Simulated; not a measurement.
**HfRu: one input, then a changed one**

The cell is COD entry 1523508, as deposited and not checked against the literature; nothing was relaxed.

First run: DFT, r2SCAN, PAW with the program's default frozen-core files, scalar-relativistic.

Command: `dft run input.yaml --threads 1 --pin off --max-ram 2048MiB --backend cpu --events-out ev --progress --plain --runs-dir out` The run took 4.5 s on 1 thread of AMD EPYC 9R45 96-Core Processor (Zen 5), on a shared host, peak memory 0.55 GiB.

```yaml
crystal:
  lattice:
    - [3.225, 0.0, 0.0]
    - [0.0, 3.225, 0.0]
    - [0.0, 0.0, 3.225]
  atoms:
    - { symbol: Hf, position: [0.0, 0.0, 0.0] }
    - { symbol: Ru, position: [0.5, 0.5, 0.5] }
kpoints:
  mp_grid: { grid: [11, 11, 11] }
  band_path:
    path:
      - [0.0, 0.0, 0.0]
      - [0.0, 0.5, 0.0]
      - [0.5, 0.5, 0.0]
      - [0.0, 0.0, 0.0]
      - [0.5, 0.5, 0.5]
      - [0.0, 0.5, 0.0]
      - [0.5, 0.5, 0.5]
      - [0.5, 0.5, 0.0]
    npoints: 5
scf:
  occupations: { method: fermi_dirac, width: 0.08 }
hamiltonian:
  xc: r2scan
  pseudopotentials: { kind: paw }
output:
  forces: true
  stress: true
  eigenvalues: true
  efg: { contact_densities: true }
  write_density: true
  write_potential: true
  elf: true
  volumetric_format: npy
```

Result: converged; pressure 1.16 GPa; no gap on the k mesh; 8 SCF iterations.

Spin–orbit coupling is left out, though it moves levels of the heavy atoms by tenths of an eV or more.

The input is then changed:

```diff
@@ -5,6 +5,6 @@
     - [0.0, 0.0, 3.225]
   atoms:
-    - { symbol: Hf, position: [0.0, 0.0, 0.0] }
-    - { symbol: Ru, position: [0.5, 0.5, 0.5] }
+    - { symbol: Hf, position: [0.0, 0.0, 0.0], spin: 0.5 }
+    - { symbol: Ru, position: [0.5, 0.5, 0.5], spin: -0.5 }
 kpoints:
   mp_grid: { grid: [11, 11, 11] }
@@ -25,4 +25,5 @@
   xc: r2scan
   pseudopotentials: { kind: paw }
+  hubbard: { sites: [{ species: Hf, l: d, u_eff: 8.0 }], double_counting: fll }
 output:
   forces: true
@@ -30,7 +31,5 @@
   eigenvalues: true
   efg: { contact_densities: true }
-  write_density: true
-  write_potential: true
-  elf: true
-  volumetric_format: npy
+magnetization:
+  spin_polarized: true
```

**Question.** What does the second run give?

**Answer.** It converged; pressure 14.40 GPa; moment 0.00 μB; 23 SCF iterations.

The results part of its log:

```
SCF 1 converged in 23 iterations: F = -21617.605608 eV  dr2 = 1.33e-10
  greatest PAW one-centre occupation: 0.998 electrons in one spin orbital (limit 2), on the Hf atom at site 0 (counted from 0), in its partial waves of l = 3
WARN: the starting moments were not kept: the SCF closed with an absolute magnetisation of 1.8e-5 μB, where they sum to 1 μB in size (2 sites). That is at most 0.1 of that sum. Measured as dr2_m measures the in/out step, that magnetisation stands 5.7e-11 eV from none, at or under the dr2_threshold of 1.0e-7 eV: it is no larger than a step whose dr2_m would equal this threshold. The system may hold no moment; this SCF shows only that its start led to no more than that. To try another start: raise the starting moments (crystal.atoms[].spin, magnetization.per_species, magnetization.initial_magnetization, or on a non-collinear deck that types none of these the spinor_matrix: blocks that start its atoms; where the total moment is fixed, keep their sum and leave initial_magnetization as it is; typed ones take the place of any that the run laid by itself, positive ones on a crystal's lanthanoids without a Hubbard term where scf.initial_density.shell_occupations: [] is typed) or, if the notice of its spin-set hold's release reads "site moments contracting" or "site moments show no strong build", lengthen the hold (scf.mixing.spin_hold: { on: { confirm: 4 } }). Each may lead to a state that holds a moment. A second SCF, from the converged charge density, with the starting moments and any scf.initial_density.shell_occupations laid on it anew, would have followed, and was not run: the deck does not ask for one (magnetization.retry_lost_moments is false, the default). To let it run, set magnetization.retry_lost_moments: true and run the deck again, where that key's refused combinations let it; where memory then withholds it, that run's warning says so.
NSCF: frozen V_eff on 36 k-points
SCF converged after 23 iterations
Magnetization: -0.0000 μB (21.0000 up, 21.0000 down)
Absolute magnetization: 0.0000 μB (∫|ρ↑−ρ↓|, with the PAW one-centre terms)
Spin contamination: 0.0000 ħ² per cell (⟨S²⟩ above its minimum at these occupations)
Per-site moments (μB) at R_I (Å): [(-1.6339183027278775e-6, 1.152084419971986), (8.129852384296175e-6, 1.152084419971986)]
Free energy (F): -21617.605608 eV
Harris-Foulkes:  -21617.605608 eV  (|F-HF|=5.09e-11)
Internal energy: -21617.604167 eV  (E = F + TS)
E sigma→0 (E₀):  -21617.604888 eV
Entropy (-TS):   -0.001441 eV (-0.721 meV/atom)
Fermi energy:    23.898988 eV
--- Per-component energies (eV) ---
  E_band       = 19.782192
  E_kinetic    = 942.154562
  E_local      = -6053.972542  (includes V_loc(G=0)·N_el)
  E_nonlocal   = -902.455414
  E_hartree    = 2685.750965
  E_xc         = -469.739141
  E_vxc        = -563.104662  (∫ρ·V_xc dr)
  E_hubbard    = 7.379376  (on-site DFT+U / exact-exchange correction)
  E_vhub       = 4.773880  (the Hubbard potential's part of the band-sum identity)
  E_paw        = -10433.637663  (= ΣΔE_a)
  E_vpaw       = 1187.503710  (= ΣTr[D̂ρ^β])
  E_aug_tail   = 0.000079  (compensation charges beyond the density's cutoff)
  E_vtau       = 33.379947  (kinetic-family band-sum trace: ∫τ·v_τ [+ j·A + Jᵃ·Aᵃ] dr)
  E_ewald      = -7393.094955
  E_core_change = 0.010566  (= ΣΔE_core)
  E_smearing   = -0.001441  (= −TS)
  E_closure    = 0.000000  (closes the sum)
  Σ components = -21617.605608   (vs F -21617.605608, Δ=0.00e0)
--- Forces (eV/Å), atoms counted from 1 ---
  atom   1  Hf    -0.00000000     0.00000000    -0.00000000
  atom   2  Ru     0.00000000    -0.00000000     0.00000000
  max |Σ_I F_I| component: 1.04e-29 eV/Å
--- Stress (GPa, compression-positive) ---
       14.396261       0.000000       0.000000
       -0.000000      14.396261       0.000000
        0.000000       0.000000      14.396261
  P = ⅓ Tr σ = 14.3963 GPa (143.963 kbar)
--- PAW observables at the nuclei: V_zz in 10²¹ V/m², potentials from the cell's mean, atoms counted from 1 ---
  atom   1  Hf V_zz =    +0.000000   η = 0.0000   by run symmetry: forbidden
            electrostatic potential = -14187.578363 V   contact ρ = 7525214.028175 e/Å³   contact ρ_s (e/Å³): all electrons +0.000397, valence +0.000389
  atom   2  Ru V_zz =    -0.000000   η = 0.0000   by run symmetry: forbidden
            electrostatic potential = -6804.930287 V   contact ρ = 718984.324635 e/Å³   contact ρ_s (e/Å³): all electrons -0.000015, valence +0.000049
--- Band table (eV; the first three rows and the last of 112) ---
  k-point 0 ↑: bands = ["-50.8012", "-41.8161", "-20.0663", "-20.0663", "-20.0663", "-9.5851", "-9.5851", "-9.5851", "9.8141", "9.8141", "9.8141", "9.8242", "9.8242", "9.8242", "9.8447", "14.6223", "18.9200", "18.9200", "21.9660", "21.9660", "21.9660", "26.8943", "26.8943", "29.8775", "29.8775", "29.8775"]
  k-point 1 ↑: bands = ["-50.8006", "-41.8146", "-20.0721", "-20.0637", "-20.0637", "-9.6145", "-9.5845", "-9.5845", "9.8123", "9.8151", "9.8151", "9.8208", "9.8247", "9.8247", "9.8435", "14.8124", "18.9952", "19.0519", "21.9299", "21.9299", "22.0133", "26.6805", "26.9692", "29.0728", "29.0728", "29.7605"]
  k-point 2 ↑: bands = ["-50.7989", "-41.8057", "-20.0871", "-20.0571", "-20.0571", "-9.6952", "-9.5829", "-9.5829", "9.8075", "9.8122", "9.8162", "9.8162", "9.8278", "9.8278", "9.8404", "15.3720", "19.2116", "19.4024", "21.8410", "21.8410", "22.1455", "26.1150", "27.0766", "27.9100", "27.9100", "29.4469"]
  k-point 55 ↓: bands = ["-50.7757", "-41.7691", "-20.1056", "-20.1027", "-20.1027", "-9.8951", "-9.8951", "-9.8933", "9.8076", "9.8077", "9.8077", "9.8211", "9.8407", "9.8407", "9.8410", "19.9994", "20.1646", "20.1646", "22.2698", "22.2698", "22.2995", "24.1777", "24.1777", "30.9596", "31.0844", "31.0844"]
Occupation matrices written to <dir>
```
